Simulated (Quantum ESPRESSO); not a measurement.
CaC2 under changes of volume

One of the cells (15.974 Å³/atom); the others are scaled copies at fixed shape and fractional positions:

```
Ca C
1.0
    -1.93430    1.93430    3.20211
     1.93430   -1.93430    3.20211
     1.93430    1.93430   -3.20211
Ca C
1 2
Cartesian
  0.0000 0.0000 0.0000
  0.0000 0.0000 2.5752
  0.0000 0.0000 3.8290
```

The cell comes from a database or a generator and needn't be the stable form of this composition.

* Program: Quantum ESPRESSO 7.5
* Functional: LDA
* Potentials or basis: GBRV 1.5 LDA
* Cutoff: 612 eV
* Density cutoff: 4898 eV
* k mesh: 10 × 10 × 10
* Occupations: fermi-dirac, width 0.05 eV
* Spin: no spin polarisation

```csv
volume (Å³/atom),energy over the lowest point (meV/atom),pressure (GPa),gap on the mesh (eV),largest force (eV/Å)
15.016,?,?,?,?
15.335,0.00,-0.4,1.11,1.507
15.655,2.66,-2.5,1.15,0.859
15.974,9.20,-4.3,1.19,0.251
16.294,19.28,-6.0,1.23,0.319
16.613,32.54,-7.5,1.26,0.854
16.933,48.69,-8.9,1.30,1.357
```

Question: What does the run at 15.016 Å³/atom give?

Answer: Energy over the lowest point 1.68 meV/atom; pressure 1.9 GPa; gap on the mesh 1.06 eV; largest force 2.199 eV/Å.

Worked out: A Birch-Murnaghan fit of order 3 (a polynomial in V^(-2/3)) to the other rows has its minimum at 15.29 Å³/atom, just outside them, with B0 = V·E''(V) = 105 GPa and B' = 3.9 at fixed shape and positions, which overstates the stiffness. It gives 1.67 meV/atom at 15.016 Å³/atom, against the run's 1.68, and -dE/dV = 2.0 GPa, against 1.9. A straight line through the other rows of the gap, of slope 1.9 eV per unit of ln V, extrapolates to 1.07 eV, against the run's 1.06.

Energies are extrapolated to zero smearing.

Caveats: forces of over 1 eV/Å show positions far from the minimum, so gaps and moduli don't describe the material at rest (some runs).

A mesh can miss the band edges.

Timing: 7 timed runs behind this (LDA single point; inputs of 3 atoms) took 27 to 30 s of wall time each (median 28 s), on 2 MPI ranks of Arm Neoverse V1. Launch command: `OMP_NUM_THREADS=1 mpirun -n 2 pw.x -nk 2 -in pw.in > pw.out`. The hosts were shared with other jobs, which can slow a run.
